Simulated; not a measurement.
Structure: CdIn2Se4 (P-42m) from a database structure, at its r2SCAN minimum. It is tetragonal, P-42m (No. 111); conventional cell a = 5.835 Å, c = 6.030 Å, 29.33 Å³ an atom. Cd has 4 Se at 2.66 Å; In has 4 Se at 2.61 Å; Se has 2 In at 2.61 Å and 1 Cd at 2.66 Å.

```
Cd In Se
1.0
     5.83509    0.00000    0.00000
     0.00000    5.83509    0.00000
     0.00000    0.00000    6.02951
Cd In Se
1 2 4
Cartesian
  0.0000 0.0000 0.0000
  2.9175 0.0000 3.0148
  0.0000 2.9175 3.0148
  4.2482 1.5869 4.6061
  1.5869 1.5869 1.4234
  1.5869 4.2482 4.6061
  4.2482 4.2482 1.4234
```

The questions ask for values computed with an electronic-structure code on this geometry. The values are computed, non-magnetic, and not measurements.

(1) What gap does r2SCAN give, and where are the band edges?

(2) Estimate the gap with PBE on 4×4×4.

(3) Estimate the gap with PBE+SOC on 4×4×4.

(4) Order these levels by the gap that they give, smallest first.
A. r2SCAN
B. PBE0
C. PBE
D. HSE06

(5) Roughly how does the cost of the PBE0 run (4×4×4) compare with r2SCAN's (4×4×4)?

Answers

(1) With r2SCAN the valence top lies at M–Γ (0.74 of the way from M) and the conduction bottom at Γ, 1.347 eV higher; the smallest vertical gap, at Γ, is 1.349 eV. Least and direct gap differ so little that the kind isn't settled.

(2) PBE gives an indirect gap of 0.940 eV, from M–Γ (0.70 of the way from M) to Γ; the least direct gap is 0.944 eV at Γ. Least and direct gap differ so little that the kind isn't settled. The gap differs by -0.41 eV from r2SCAN's.

(3) With PBE+SOC the gap is 0.83 eV and direct, at Γ. Spin-orbit coupling itself accounts for -0.108 eV. The gap differs by -0.52 eV from r2SCAN's.

(4) C (0.94 eV), A (1.35 eV), D (1.78 eV), B (2.39 eV).

(5) About 19 times as much (20 core-minutes against 60 core-seconds, on 4 threads of Arm Neoverse V1 (shared host)).

Only the levels marked +SOC include spin-orbit coupling.

Where an edge lies off the special points, it is a point of the mesh or the k point where a search put PBE's edge or least direct gap, reused for the other functionals, whose own edges may lie a little apart; PBE's own value is read along its path and can be a few hundredths of an eV high.

The meshes of the hybrids are coarse, so their gaps aren't converged to the digits shown.
